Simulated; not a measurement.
# InTe: properties at the relaxed cell

The task here is to estimate one member of a computed series from the others.

Method: DFT PBE, scalar-relativistic, plane waves, PAW.

1 further run of the same task is left out (set aside as unsound or not needed).

### The structure to begin with

It takes space group Fm-3m (No. 225, cubic). Conventional cell: a = 6.287 Å, b = 6.287 Å, c = 6.287 Å, α = 90.00°, β = 90.00°, γ = 90.00°. In (site symmetry m-3m) has 6 Te at 3.14 Å as nearest neighbours. Te (site symmetry m-3m) is surrounded by 6 In at 3.14 Å.

As a file:

```
CELL_PARAMETERS angstrom
0.00000 3.14338 3.14338
3.14338 0.00000 3.14338
3.14338 3.14338 0.00000
ATOMIC_POSITIONS crystal
In 0.00000 0.00000 0.00000
Te 0.50000 0.50000 0.50000
```

It is the result of an earlier relaxation at this level (volume 31.06 Å³/atom; gap on the mesh: none (metal)).

Set-up of the first run:

Contents of input.yaml:

```yaml
crystal:
  lattice:
    - [0.0, 3.1433782211, 3.1433782211]
    - [3.1433782211, 0.0, 3.1433782211]
    - [3.1433782211, 3.1433782211, 0.0]
  atoms:
    - { symbol: In, position: [0.0, 0.0, 0.0] }
    - { symbol: Te, position: [0.5, 0.5, 0.5] }
basis:
  ecutwfc: 420
kpoints:
  mp_grid: { grid: [12, 12, 12] }
hamiltonian:
  xc: pbesol
scf:
  occupations: { method: gaussian, width: 0.1 }
output:
  forces: true
  stress: true
  eigenvalues: true
  write_density: true
  write_potential: true
  elf: true
  volumetric_format: npy
relax:
  adjacent_minimum: "off"
  f_tol: 0.005
  max_steps: 50
  cell: { stress_tol: 0.05 }
```

Launch:

```
$ dft run input.yaml --threads 1 --pin off --max-ram 2560MiB --backend cpu --events-out ev --progress --plain --runs-dir out
```

Steps of the session up to this table: The cell under PBEsol; Relaxing with PBE+D3(BJ); Relaxing with LDA.

One of the session's tables, all rows but one given; the rest of the session is left out.

It belongs to the step «One structure, several functionals». 

| functional | a (Å) | b (Å) | c (Å) | volume (Å³/atom) |
| --- | --- | --- | --- | --- |
| PBE | 4.445 | 4.445 | 4.445 | 31.06 |
| PBEsol | ? | ? | ? | ? |
| PBE+D3(BJ) | 4.374 | 4.374 | 4.374 | 29.59 |
| LDA | 4.312 | 4.312 | 4.312 | 28.34 |

**Question.** Estimate the row for PBEsol.

**Answer.** a (Å): 4.354; b (Å): 4.354; c (Å): 4.354; volume (Å³/atom): 29.18. In the column «a (Å)» it lies between LDA (4.312) and PBE+D3(BJ) (4.374).

Wall times with 2 atoms in the input, where recorded: PBE cell relaxation, 13 s; PBE+D3(BJ) cell relaxation, 22 s; LDA cell relaxation, 24 s; PBEsol cell relaxation, 28 s. They ran on one thread of Intel Xeon 6975P-C (Granite Rapids) or Intel Xeon Platinum 8259CL (Skylake/Cascade Lake). This isn't a like-for-like benchmark. The hosts were shared, and the program was a development build.
